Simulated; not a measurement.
**ZrS2: response to strain**

ZrS2 is deformed so: zz strain of -1 %. What stress and forces result, by LAPW, PAW and all-electron datasets made for the crystal?

Computed with an electronic-structure code (DFT PBEsol, scalar-relativistic, unless a step's input says otherwise).

### Step 1. The starting structure

Symmetry: P-3m1, No. 164, trigonal system. Conventional cell: a = 3.630 Å, b = 3.630 Å, c = 5.850 Å, α = 90.00°, β = 90.00°, γ = 120.00°. Zr (site symmetry -3m) is surrounded by 6 S at 2.55 Å. S (site symmetry 3m) is surrounded by 3 Zr at 2.55 Å.

Coordinates:

```cif
data_structure
_symmetry_space_group_name_H-M 'P-3m1'
_symmetry_Int_Tables_number 164
_cell_length_a 3.6300
_cell_length_b 3.6300
_cell_length_c 5.8500
_cell_angle_alpha 90.000
_cell_angle_beta 90.000
_cell_angle_gamma 120.000
_cell_volume 66.76
loop_
_atom_site_label
_atom_site_type_symbol
_atom_site_symmetry_multiplicity
_atom_site_Wyckoff_symbol
_atom_site_fract_x
_atom_site_fract_y
_atom_site_fract_z
_atom_site_occupancy
Zr1 Zr 1 a 0.00000 0.00000 0.00000 1
S1 S 2 d 0.33333 0.66667 0.24920 1
```

The file gives the conventional cell by its symmetry; the runs use the cell typed in the input.

Atoms are numbered in the order of the input: Zr1, S2, S3.

### Step 2. After the deformation

Space group P-3m1 before, P-3m1 after.

### Step 3. All-electron LAPW

File input.yaml:

```yaml
crystal:
  lattice:
    - [3.6299990406, 0.0, 0.0]
    - [-1.8149995203, 3.1436713848, 0.0]
    - [0.0, 0.0, 5.7915]
  atoms:
    - { symbol: Zr, position: [0.0, 0.0, 0.0] }
    - { symbol: S, position: [0.3333333333, 0.6666666667, 0.2492] }
    - { symbol: S, position: [0.6666666667, 0.3333333333, 0.7508] }
kpoints:
  mp_grid: { grid: [8, 8, 4] }
  band_path:
    path:
      - [0.0, 0.0, 0.0]
      - [0.5, 0.0, 0.0]
      - [0.3333333333, 0.3333333333, 0.0]
      - [0.0, 0.0, 0.0]
      - [0.0, 0.0, 0.5]
      - [0.5, 0.0, 0.5]
      - [0.3333333333, 0.3333333333, 0.5]
      - [0.0, 0.0, 0.5]
      - [0.5, 0.0, 0.5]
    npoints: 5
scf:
  occupations: { method: fermi_dirac, width: 0.02 }
hamiltonian:
  xc: pbesol
  pseudopotentials: { kind: all_electron, lapw: { basis_error: 0.001 } }
output:
  forces: true
  stress: true
  eigenvalues: true
```

Run with:

```sh
dft run input.yaml --threads 1 --pin off --max-ram 4096MiB --backend cpu --events-out ev --progress --plain --runs-dir out
```

The program printed, cut to the lines that bear on the results:

```text
LAPW: plane waves up to 7.638 Å⁻¹, error target 1.0e-3 eV per atom; small_component_spin mean_spin; S in spheres of 1.155 Å, 14 of its electrons in bands, Dirac shells []; Zr in spheres of 1.390 Å, 28 of its electrons in bands, Dirac shells []
[...]
Pseudopotentials: kind: all_electron
Pseudopotential: Zr, LAPW, valence charge 28, Koelling and Harmon's equation, gaussian nucleus
Pseudopotential: S, LAPW, valence charge 14, Koelling and Harmon's equation, gaussian nucleus
Functional definition: PBEsol
[...]
Crystal: 3 atoms, lattice volume = 66.090 Å³
Basis set: ecut = 222.27807203329772 eV, 513 PW (Γ), exchange–correlation at level 2
Bands: 34, of which v1, the nominal top of the filled ones, is band 28 counted from 1 (27 counted from 0)
Symmetry: 12 space group operations
Space group: P-3m1 (ITA 164), of the structure as read, at distance tolerance 4.0e-5 Å
k-points: 35 of 256
[...]
SCF iter   1: F=—  HF=-119568.427594 eV  |F-HF|=—  |Δ(HF+E_count)|=         —  Δρ=4.43e-2  dr2=1.88e0  ethr=3.36e-3  ⟨swp⟩=2.0  Hψ=7833  notcnv=0
[...]
the basis was enlarged: its passes take 176.7 KiB over the memory plan, 1 of 1 planned eigensolver slots
[...]
SCF iter   9: F=-119567.692035 eV  HF=-119567.692035 eV  |F-HF|=2.77e-8  |Δ(HF+E_count)|=   2.85e-7  Δρ=4.04e-6  dr2=1.63e-8  ethr=5.12e-10  ⟨swp⟩=3.0  Hψ=3772  notcnv=0
[...]
NSCF: frozen V_eff on 41 k-points
SCF converged after 9 iterations
Free energy (F): -119567.692035 eV
[...]
E sigma→0 (E₀):  -119567.692035 eV
Fermi energy:    8.965091 eV
[...]
--- Forces (eV/Å), atoms counted from 1 ---
  atom   1  Zr     0.00000000     0.00000000     0.00000000
  atom   2  S      0.00000000     0.00000000     0.08188565
  atom   3  S     -0.00000000    -0.00000000    -0.08188565
[...]
--- Stress (GPa, compression-positive) ---
        0.347871       0.000000       0.000000
        0.000000       0.347871       0.000000
        0.000000       0.000000       0.937832
  P = ⅓ Tr σ = 0.5445 GPa (5.445 kbar)
--- Band table (eV; the first three rows and the last of 35) ---
[...]
```

Wall time 22 s (1 thread of Arm Neoverse V1, shared host); peak memory 0.33 GiB.

In short: pressure 0.54 GPa; gap 0.72 eV, indirect from Γ to L; largest force 0.082 eV/Å.

### Step 4. PAW on the default files

File input.yaml:

```yaml
crystal:
  lattice:
    - [3.6299990406, 0.0, 0.0]
    - [-1.8149995203, 3.1436713848, 0.0]
    - [0.0, 0.0, 5.7915]
  atoms:
    - { symbol: Zr, position: [0.0, 0.0, 0.0] }
    - { symbol: S, position: [0.3333333333, 0.6666666667, 0.2492] }
    - { symbol: S, position: [0.6666666667, 0.3333333333, 0.7508] }
kpoints:
  mp_grid: { grid: [8, 8, 4] }
scf:
  occupations: { method: fermi_dirac, width: 0.02 }
hamiltonian:
  xc: pbesol
  pseudopotentials: { kind: paw }
output:
  forces: true
  stress: true
  eigenvalues: true
  efg: { contact_densities: true }
```

Run with:

```sh
dft run input.yaml --threads 1 --pin off --max-ram 4096MiB --backend cpu --events-out ev --progress --plain --runs-dir out
```

The program printed, cut to the lines that bear on the results:

```text
Zr: output.efg is read without spin–orbit coupling, which moves field gradients at and beside such atoms by some per cent and up to a factor of two; PAW files take it under magnetization.noncollinear and magnetization.spin_orbit
[...]
Pseudopotentials: kind: paw
Pseudopotential: Zr, paw, valence charge 12, recommended cutoff 420 eV (normal)
Pseudopotential: S, paw, valence charge 6, recommended cutoff 420 eV (normal)
[... 1 set-up line as earlier in the session ...]
[...]
Crystal: 3 atoms, lattice volume = 66.090 Å³
Basis set: ecut = 420 eV, 1279 PW (Γ), exchange–correlation on 50×50×80 points (8 copies of the dense FFT grid, shifted against one another)
Bands: 16, of which v1, the nominal top of the filled ones, is band 12 counted from 1 (11 counted from 0)
[... 2 set-up lines as earlier in the session ...]
k-points: 35 of 256
[...]
--- Stress (GPa, compression-positive) ---
        0.325023       0.000000       0.000000
        0.000000       0.325023       0.000000
        0.000000       0.000000       0.921532
  P = ⅓ Tr σ = 0.5239 GPa (5.239 kbar)
--- PAW observables at the nuclei: V_zz in 10²¹ V/m², potentials from the cell's mean, atoms counted from 1 ---
  atom   1  Zr V_zz =    -1.342830   η = 0.0000   by run symmetry: allowed
            electrostatic potential = -5920.933183 V   contact ρ = 489714.973852 e/Å³
  atom   2  S  V_zz =    +0.106086   η = 0.0000   by run symmetry: allowed
            electrostatic potential = -1634.448780 V   contact ρ = 19701.207823 e/Å³
  atom   3  S  V_zz =    +0.106086   η = 0.0000   by run symmetry: allowed
            electrostatic potential = -1634.448780 V   contact ρ = 19701.207823 e/Å³
--- Band table (eV; the first three rows and the last of 35) ---
  k-point 0: bands = ["-41.3974", "-19.5205", "-19.3501", "-19.3501", "-5.4626", "-3.8375", "2.7370", "4.5126", "4.5126", "7.3178", "7.3178", "7.4661", "8.9136", "8.9136", "9.6822", "12.3294"]
[...]
```

Wall time 3.9 s (1 thread of Arm Neoverse V1, shared host); peak memory 0.37 GiB.

Read from it: pressure 0.52 GPa; gap on the k mesh 0.72 eV; largest force 0.080 eV/Å; Vzz Zr1 -1.34 (η = 0.00), S2 0.11 (η = 0.00) (10²¹ V/m²).

### Step 5. Datasets made for this crystal

Changes to input.yaml since step 4:

```diff
@@ -15,3 +15,3 @@
   xc: pbesol
-  pseudopotentials: { kind: paw }
+  pseudopotentials: { kind: all_electron, datasets: crystal }
 output:
```

Run with:

```sh
dft run input.yaml --threads 1 --pin off --max-ram 4096MiB --backend cpu --events-out ev --progress --plain --runs-dir out
```

The program printed, cut to the lines that bear on the results:

```text
[...]
Zr: output.efg is read without spin–orbit coupling, which moves field gradients at and beside such atoms by some per cent and up to a factor of two; PAW files take it under magnetization.noncollinear and magnetization.spin_orbit
[...]
[... 1 set-up line as earlier in the session ...]
Pseudopotential: Zr, paw, valence charge 12, recommended cutoff 240 eV (normal), Koelling and Harmon's equation, gaussian nucleus
Pseudopotential: S, paw, valence charge 6, recommended cutoff 240 eV (normal), Koelling and Harmon's equation, gaussian nucleus
[... 1 set-up line as earlier in the session ...]
[...]
Crystal: 3 atoms, lattice volume = 66.090 Å³
Basis set: ecut = 240 eV, 573 PW (Γ), exchange–correlation on 40×40×60 points (8 copies of the dense FFT grid, shifted against one another)
Bands: 16, of which v1, the nominal top of the filled ones, is band 12 counted from 1 (11 counted from 0)
[... 1 set-up line as earlier in the session ...]
[...]
--- Stress (GPa, compression-positive) ---
        0.346723       0.000000       0.000000
        0.000000       0.346723       0.000000
        0.000000       0.000000       0.937792
  P = ⅓ Tr σ = 0.5437 GPa (5.437 kbar)
--- PAW observables at the nuclei: V_zz in 10²¹ V/m², potentials from the cell's mean, atoms counted from 1 ---
  atom   1  Zr V_zz =    -1.310096   η = 0.0000   by run symmetry: allowed
            electrostatic potential = -5919.075355 V   contact ρ = 489777.265646 e/Å³
  atom   2  S  V_zz =    +0.108913   η = 0.0000   by run symmetry: allowed
            electrostatic potential = -1632.929029 V   contact ρ = 19719.144335 e/Å³
  atom   3  S  V_zz =    +0.108913   η = 0.0000   by run symmetry: allowed
            electrostatic potential = -1632.929029 V   contact ρ = 19719.144335 e/Å³
--- Band table (eV; the first three rows and the last of 35) ---
  k-point 0: bands = ["-40.2572", "-18.3814", "-18.2107", "-18.2107", "-4.3241", "-2.6995", "3.8747", "5.6510", "5.6510", "8.4550", "8.4550", "8.6033", "10.0525", "10.0525"]
[...]
```

It took 7.4 s on 1 thread of Arm Neoverse V1, shared host; peak memory 0.44 GiB.

In short: pressure 0.54 GPa; gap on the k mesh 0.72 eV; largest force 0.082 eV/Å; Vzz Zr1 -1.31 (η = 0.00), S2 0.11 (η = 0.00) (10²¹ V/m²).

### Step 6. Side by side

Stress (GPa, compression positive):

```csv
method,xx,yy,zz,yz,xz,xy
LAPW,0.35,0.35,0.94,0.00,0.00,0.00
PAW,0.33,0.33,0.92,0.00,0.00,0.00
crystal datasets,0.35,0.35,0.94,0.00,0.00,0.00
```

Forces (eV/Å):

```csv
atom,LAPW x,LAPW y,LAPW z,PAW x,PAW y,PAW z,crystal datasets x,crystal datasets y,crystal datasets z
Zr1,0.000,0.000,0.000,0.000,0.000,0.000,0.000,0.000,0.000
S2,0.000,0.000,0.082,0.000,0.000,0.080,0.000,0.000,0.082
S3,0.000,0.000,-0.082,0.000,0.000,-0.080,0.000,0.000,-0.082
```

| method | pressure (GPa) | gap on the k mesh (eV) | largest force (eV/Å) | Vzz Zr1 (10²¹ V/m²) | Vzz S2 (10²¹ V/m²) | SCF cycles, all passes |
| --- | --- | --- | --- | --- | --- | --- |
| LAPW | 0.54 | 0.72 | 0.082 | – | – | 9 |
| PAW | 0.52 | 0.72 | 0.080 | -1.34 | 0.11 | 6 |
| crystal datasets | 0.54 | 0.72 | 0.082 | -1.31 | 0.11 | 9 |

### Step 7. Summary of results

| quantity | value |
| --- | --- |
| pressure | LAPW 0.54, PAW 0.52, crystal datasets 0.54 GPa |
| largest shear or deviatoric stress (LAPW) | 0.39 GPa |

In words: The largest part of the stress beyond the pressure is 0.39 GPa in size, in the zz component; the atoms are carried along and not relaxed. No run of the undeformed cell stands beside it, so the pressure holds what the given cell had before the change. PAW: stress within 0.02 GPa of LAPW, forces within 2 meV/Å. Crystal datasets: stress within 0.01 GPa of LAPW, forces within 1 meV/Å.
